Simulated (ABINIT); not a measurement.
A calculation with ABINIT 10.8.3 (patched build) of ZnNi (native input, structure from a POSCAR):

The input run.abi:

```
# Pseudopotentials
pp_dirpath "./"
pseudos "Zn.GGA_PBE-JTH.xml, Ni.GGA_PBE-JTH.xml"

# Structure
structure "poscar:POSCAR"
natom 2

# Plane-wave basis
ecut 41.0
pawecutdg 63.0

# k points
kptopt 1
ngkpt 9 9 9
nshiftk 1
shiftk 0.0 0.0 0.0

# Exchange and correlation
ixc 11

# Bands and occupations
nband 20
occopt 3
tsmear 0.05 eV

# Spin
nsppol 2
spinat
     0.0000000000     0.0000000000     0.0000000000
     0.0000000000     0.0000000000     1.0000000000

# SCF cycle
nstep 100
tolvrs 1.0e-9

# Output
iomode 3
prtwf 0
prtden 0
prteig 0
prtebands 0
enunit 1
```

POSCAR

```
ZnNi
1.0
    2.9083000000      0.0000000000      0.0000000000
    0.0000000000      2.9083000000      0.0000000000
    0.0000000000      0.0000000000      2.9083000000
Zn Ni
1 1
Direct
    0.5000000000      0.5000000000      0.5000000000  Zn
    0.0000000000      0.0000000000      0.0000000000  Ni
```

Potentials or basis: JTH PAW PBE v2.0.

Launch:

```console
$ abinit run.abi > log 2>&1
```

**Question.** Write the same calculation in another form: ASE script, Cartesian positions.

**Answer.** As run:

The input run.py:

```python
import json, os
import numpy as np
from ase.units import GPa
from ase.calculators.abinit import Abinit, AbinitProfile
from ase.io import read

atoms = read('ZnNi.xyz')
atoms.set_initial_magnetic_moments([0.0, 1.0])

profile = AbinitProfile(command='abinit', pp_paths=[os.path.abspath('pseudos')])
params = dict(
    pps='pawxml', xc='PBE',
    ecut=1115.6668,
    pawecutdg=1714.3173,
    kptopt=1,
    ngkpt=[9, 9, 9],
    nshiftk=1,
    shiftk=[0.0, 0.0, 0.0],
    ixc=11,
    nband=20,
    occopt=3,
    tsmear=0.05,
    nstep=100,
    tolvrs=1e-09,
    prtwf=0,
    prtden=0,
)

atoms.calc = Abinit(profile=profile, directory='run', **params)
energy = atoms.get_potential_energy()
forces = atoms.get_forces()
stress = atoms.get_stress()
print(f'energy {energy:.6f} eV')
print('forces (eV/A)')
print(np.round(forces, 5))
print('stress (GPa, Voigt, tension positive)', np.round(stress / GPa, 4))
json.dump(dict(energy=energy, forces=forces.tolist(), stress=stress.tolist(), cell=atoms.cell.tolist(), frac=atoms.get_scaled_positions(wrap=False).tolist()), open('results.json', 'w'))
```

Contents of ZnNi.xyz:

```xyz
2
Lattice="2.9083000000 0.0000000000 0.0000000000 0.0000000000 2.9083000000 0.0000000000 0.0000000000 0.0000000000 2.9083000000" Properties=species:S:1:pos:R:3 pbc="T T T"
Zn     1.4541500000      1.4541500000      1.4541500000
Ni     0.0000000000      0.0000000000      0.0000000000
```

Potentials or basis: JTH PAW PBE v2.0.

Launch:

```bash
$ python run.py
```

Both were run:

|  | native input, structure from a POSCAR | ASE script, Cartesian positions |
| --- | --- | --- |
| Pressure | -2.2 GPa | -2.2 GPa |
| Band gap on the k mesh | none (metal or under the smearing width) | none (metal or under the smearing width) |
| Net moment | 0.07 μB per cell | 0.07 μB per cell |
| Site moments | Zn -0.00; Ni +0.07 μB | Zn -0.00; Ni +0.07 μB |
| Valence electrons inside the program's atomic spheres | Zn 10.89; Ni 15.89 | Zn 10.89; Ni 15.89 |

Keys that steer only the numerical path or the files written may differ.

Caveat: small starting moments can end in a higher magnetic state in this program.

Run times: of two timed runs behind this (PBE single point; inputs of 2 atoms), the shorter took 2.6 min of wall time and the longer 2.7 min, on one thread of Arm Neoverse V1. The hosts were shared, so the times are rough.
